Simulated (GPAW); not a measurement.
Wanted: an ASE script for a GPAW 26.7.0 run.

| Property | Result |
| --- | --- |
| Task | relaxation of cell and atoms |
| Functional | RPBE |
| Potentials or basis | the program's PAW data sets (release 1.2.1) made for this functional |
| Cutoff | 600 eV |
| Basis | pw |
| k mesh | 8 × 8 × 8 |
| Occupations | fermi-dirac, width 0.05 eV |
| Spin | no spin polarisation |
| Target pressure | -1 GPa |
| Maxiter | 150 |
| Optimizer | BFGS |
| Fmax | 0.05 eV/Å |
| Max steps | 40 |
| Target pressure | -1 GPa |
| Convergence | density=1e-05 forces=0.0001 |

The structure of AgBr lies in POSCAR:

```
AgBr
1.0
    0.0000000000      2.8701500000      2.8701500000
    2.8701500000      0.0000000000      2.8701500000
    2.8701500000      2.8701500000      0.0000000000
Ag Br
1 1
Direct
    0.0000000000      0.0000000000      0.0000000000
    0.5000000000      0.5000000000      0.5000000000
```

These files were run (other wordings do the same):

run.py

```python
from ase.filters import FrechetCellFilter
from ase.io import read, write
from ase.optimize import BFGS
from ase.units import GPa
from gpaw import GPAW, PW

atoms = read('POSCAR')

calc = GPAW(mode=PW(600),
            xc='RPBE',
            kpts={'size': (8, 8, 8), 'gamma': True},
            occupations={'name': 'fermi-dirac', 'width': 0.05},
            nbands=23,
            convergence={'density': 1e-05, 'forces': 0.0001},
            maxiter=150,
            txt='gpaw.txt')
atoms.calc = calc
opt = BFGS(FrechetCellFilter(atoms, scalar_pressure=-1 * GPa), trajectory='relax.traj', logfile='-')
done = opt.run(fmax=0.05, steps=40)
calc.write('gs.gpw')
write('result.traj', atoms)
print('Converged:', done)
print('Cell:', atoms.cell.cellpar().round(4))
print('Volume:', round(atoms.get_volume(), 4))
print(atoms.get_scaled_positions().round(5))
```

Potentials or basis: the program's PAW data sets (release 1.2.1) made for this functional, pw.

Command:

```bash
$ OMP_NUM_THREADS=1 python run.py
```

It gave:

The relaxed volume is 27.86 Å³/atom and the relaxed cell is a = 4.287 Å, b = 4.287 Å, c = 4.287 Å, α = 60.00°, β = 60.00°, γ = 60.00°. The space group after relaxing (to 0.05 Å) is Fm-3m (No. 225). The energy change on relaxing (the enthalpy is what falls) is -46.1 meV/atom, the ionic steps are 4 and the pressure after relaxing is -0.8 GPa. The band gap on the k mesh is 0.93 eV, indirect (least direct gap 2.32 eV).

Caveat: the real-space grid changes only in steps as the cell moves; the volume moved by over 15 % at a fixed basis, so the end points are rough.

It took 88 s on 1 thread of Arm Neoverse V1, with other jobs on the host, peak memory 0.23 GiB.
